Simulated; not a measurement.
**TiClO (Pmmn): equation of state**

An exercise on one series of results from a longer session: the logs are not shown, and one member is left open.

Method: DFT PBE+U (U_eff = 3 eV on Ti 3d), scalar-relativistic, plane waves, PAW.

The runs add the D3(BJ) dispersion term to the functional named.

## The structure to begin with

It takes space group Pmmn (No. 59, orthorhombic). The conventional cell has a = 3.481 Å, b = 3.799 Å, c = 7.904 Å, α = 90.00°, β = 90.00°, γ = 90.00°. Ti (site symmetry mm2) has 4 O at 1.97 to 2.22 Å and 2 Cl at 2.43 Å as nearest neighbours. Around Cl (site symmetry mm2) lie 2 Ti at 2.43 Å. O (site symmetry mm2) has 4 Ti at 1.97 to 2.22 Å as nearest neighbours.

Structure file:

```xyz
6
Lattice="3.4808 0.0000 0.0000 0.0000 3.7988 0.0000 0.0000 0.0000 7.9044" Properties=species:S:1:pos:R:3 pbc="T T T"
Ti    0.0000    1.8994    0.9553
Ti    1.7404    0.0000    6.9491
Cl    1.7404    1.8994    2.6541
Cl    0.0000    0.0000    5.2503
O     1.7404    1.8994    7.4839
O     0.0000    0.0000    0.4205
```

This cell comes from an earlier session at PBE+U (U_eff = 3 eV on Ti 3d): 17.420 Å³/atom at 0.01 GPa, on a 6×6×4 mesh.

Volume factors to run: 0.980, 1.020, 0.960, 1.040.

Set-up of the first run:

input.yaml reads:

```yaml
crystal:
  lattice:
    - [3.4574687631, 0.0, 0.0]
    - [0.0, 3.7732643537, 0.0]
    - [0.0, 0.0, 7.8513558121]
  atoms:
    - { symbol: Ti, position: [0.0, 0.5, 0.1208613233], spin: 0.77 }
    - { symbol: Ti, position: [0.5, 0.0, 0.8791386767], spin: 0.77 }
    - { symbol: Cl, position: [0.5, 0.5, 0.3357789078] }
    - { symbol: Cl, position: [0.0, 0.0, 0.6642210922] }
    - { symbol: O, position: [0.5, 0.5, 0.9468019611] }
    - { symbol: O, position: [0.0, 0.0, 0.0531980389] }
basis:
  ecutwfc: 420
  ecutrho_ratio: 4
kpoints:
  mp_grid: { grid: [6, 6, 4] }
hamiltonian:
  xc: pbe
  hubbard:
    sites:
      - { species: Ti, l: d, u_eff: 3.0, starting_ns: start.occupation_matrices }
    ns_hold: { iters: 6 }
  dispersion: d3bj
scf:
  occupations: { method: gaussian, width: 0.05 }
  lower_state_search: "off"
output:
  forces: true
  stress: true
  eigenvalues: true
  populations: true
magnetization:
  spin_polarized: true
relax:
  f_tol: 0.01
  max_steps: 40
  cell: { stress_tol: 0.1, fix: [volume] }
```

start.occupation_matrices holds the open shells' occupation matrices from the neighbouring geometry.

On the command line:

```bash
> dft run input.yaml --threads 8 --pin off --max-ram 22528MiB --backend cpu --events-out ev --progress --plain --runs-dir out
```

Steps of the session up to this table: Volume × 0.980; At 1.020 of the relaxed volume; Volume × 0.960; Volume × 1.040.

One table of the session follows, with a row left open; its other results are not shown here.

```
volume (Å³/atom)  energy (meV/atom)  pressure (GPa)  gap (eV)
          16.723               2.96            1.48      1.73
          17.071               0.70            0.67      1.74
          17.420               0.00            0.01      1.74
          17.768                  ?               ?         ?
          18.117               1.77           -0.79      1.76
```

Estimate the missing values for volume (Å³/atom) = 17.768.

Worked estimate for «energy (meV/atom)». A straight line through the neighbours (17.420, 0.00) and (18.117, 1.77) gives 0.00 + (1.77 − 0.00) × (17.768 − 17.420) / (18.117 − 17.420) = 0.88; a parabola fitted to 3 rows on both sides gives 0.36.

As computed: energy (meV/atom): 0.46; pressure (GPa): -0.47; gap (eV): 1.75. In «energy (meV/atom)» the line misses by +0.42 and the parabola by -0.10.

volume (Å³/atom), energy (meV/atom) and a bar:
```
    16.72        3.0 ##############################
    17.07        0.7 #######
    17.42        0.0 
    17.77        0.5 #####
    18.12        1.8 ##################
```

Caveats from the session: Warnings in the runs' records: stability check not made.

Run times: 5 of the runs behind this (inputs of 6 atoms) took 27 to 40 s of wall time each (median 36 s), on 8 threads of Intel Xeon at 2.7 GHz. The hosts were shared with other jobs. The program was a development build.
